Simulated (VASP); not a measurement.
The system is CuO (Tenorite).

```
Cu O
1.0
     2.34185   -1.71130    0.00000
     2.34185    1.71130    0.00000
    -0.85003    0.00000    5.05787
Cu O
2 2
Cartesian
  0.7459 -0.8557 2.5289
  1.1709 0.8557 0.0000
  1.7043 0.2793 3.7934
  2.1293 -0.2793 1.2645
```

* Program: VASP 6.6.1
* Task: relaxation of cell and atoms
* Functional: PBE
* Dispersion: D3(BJ)
* Potentials or basis: VASP PAW PBE potentials, release 64 (Cu, O)
* Cutoff: 600 eV
* k mesh: 8 × 8 × 4
* Occupations: fermi-dirac, width 0.05 eV
* Spin: no spin polarisation

At the start: pressure 1.8 GPa; volume 10.13 Å³/atom.

Q: How do energy, volume and symmetry change on relaxing?

A: Over 27 steps the energy falls by 27.2 meV/atom and the volume is 10.90 Å³/atom (+7.6 %); space group Cccm (No. 66, to 0.05 Å).

The path:
```tsv
step	energy change (eV)	largest force (eV/Å)	pressure (GPa)	volume (Å³)
1	0.0000	0.2358	1.77	40.54
2	-0.0093	0.2001	-0.73	41.20
3	-0.0097	0.1913	-1.35	41.38
4	-0.0174	0.1108	-0.61	41.37
5	-0.0228	0.0346	0.70	41.36
6	-0.0316	0.0207	0.60	41.57
7	-0.0533	0.0146	0.46	42.20
8	-0.0789	0.0482	0.08	43.29
9	-0.0824	0.0502	-0.25	43.75
10	-0.0965	0.0447	-1.46	44.07
11	-0.0985	0.0379	-2.03	44.19
12	-0.0996	0.0024	2.51	42.89
13	-0.1042	0.0180	0.30	43.51
14	-0.1049	0.0307	0.03	43.54
15	-0.1050	0.0361	-0.09	43.55
16	-0.1057	0.0341	0.10	43.50
17	-0.1068	0.0320	0.73	43.36
18	-0.1072	0.0297	0.57	43.40
19	-0.1079	0.0233	0.10	43.54
20	-0.1078	0.0100	-0.85	43.80
21	-0.1081	0.0177	-0.33	43.65
22	-0.1084	0.0114	-0.26	43.65
23	-0.1087	0.0041	-0.15	43.64
24	-0.1087	0.0050	-0.12	43.64
25	-0.1087	0.0065	-0.12	43.64
26	-0.1087	0.0054	-0.11	43.64
27	-0.1087	0.0028	0.00	43.61
```

Final structure:
```
Cu O
1.0
     2.10808   -1.99819    0.16214
     2.10808    1.99819    0.16214
    -0.40395    0.00000    5.14538
Cu O
2 2
Direct
  0.50000 0.00000 0.50000
  0.00000 0.50000 0.00000
  0.49970 0.50030 0.75000
  0.50030 0.49970 0.25000
```

Caveat: the run has no spin polarisation; pairwise dispersion overbinds metals, which lowers pressure and volume.

Cost: the PBE+D3(BJ) cell relaxation behind this (4 atoms in its input) took 6.9 min on 2 MPI ranks of AMD EPYC 9R45 (Zen 5). The command was `mpirun -np 2 vasp_std > vasp.out`. The host was shared with other jobs, which can slow a run.
